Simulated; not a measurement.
The system is BaNi2P2.

```
CELL_PARAMETERS angstrom
-1.95475 1.95475 6.04113
1.95475 -1.95475 6.04113
1.95475 1.95475 -6.04113
ATOMIC_POSITIONS crystal
Ba 0.00000 0.00000 0.00000
Ni 0.25000 0.75000 0.50000
Ni 0.75000 0.25000 0.50000
P 0.33923 0.33923 0.00000
P 0.66077 0.66077 0.00000
```

The cell is a database's computed one.

- Program: an electronic-structure code
- Task: relaxation of cell and atoms
- Functional: PBEsol
- Potentials or basis: built-in PAW
- Cutoff: 420 eV (not typed: the program's choice for these potentials)
- k mesh: 10 × 10 × 10
- Occupations: fermi-dirac, width 0.05 eV
- Spin: collinear spin, ferromagnetic start
- Starting moments: [0.0, 1.0, 1.0, 0.0, 0.0] μB

At the start: volume 18.47 Å³/atom.

Problem. Where does the relaxation end?

Solution. It ends after 7 steps and the volume is 17.65 Å³/atom (-4.4 %); space group I4/mmm (No. 139, to 0.05 Å); moment 0.00 μB per cell.

The path:
| step | energy change (eV) | largest force (eV/Å) | volume (Å³) |
| --- | --- | --- | --- |
| 1 | 0.0000 | 0.1239 | 92.33 |
| 2 | -0.0408 | 0.1234 | 87.43 |
| 3 | -0.0466 | 0.0040 | 88.48 |
| 4 | -0.0472 | 0.0185 | 88.37 |
| 5 | -0.0476 | 0.0130 | 88.23 |
| 6 | -0.0476 | 0.0036 | 88.24 |
| 7 | -0.0470 | 0.0033 | 88.24 |

Final structure:
```
Ba Ni P
1.0
    -1.92734    1.92734    5.93847
     1.92734   -1.92734    5.93847
     1.92734    1.92734   -5.93847
Ba Ni P
1 2 2
Cartesian
  0.0000 0.0000 0.0000
  1.9273 0.0000 2.9692
  0.0000 1.9273 2.9692
  0.0000 0.0000 4.0779
  0.0000 0.0000 7.7991
```

Caveat: the plane-wave basis is chosen anew once the cell has moved, so the energies of steps on either side of that aren't comparable; the PAW data sets come from PBE, with cores solved anew for the run's functional, which leaves a small shift of forces and pressure; the starting moments weren't kept.

A run of the PBEsol cell relaxation behind this (5 atoms in its input) took 6.7 min of wall time on one thread of Intel Xeon at 2.3 GHz, with a peak memory of 0.81 GiB. Launch command: `dft run input.yaml --threads 1 --pin off --max-ram 3584MiB --backend cpu --events-out ev --progress --plain --runs-dir out`. The host was shared with other jobs. The program was a development build.
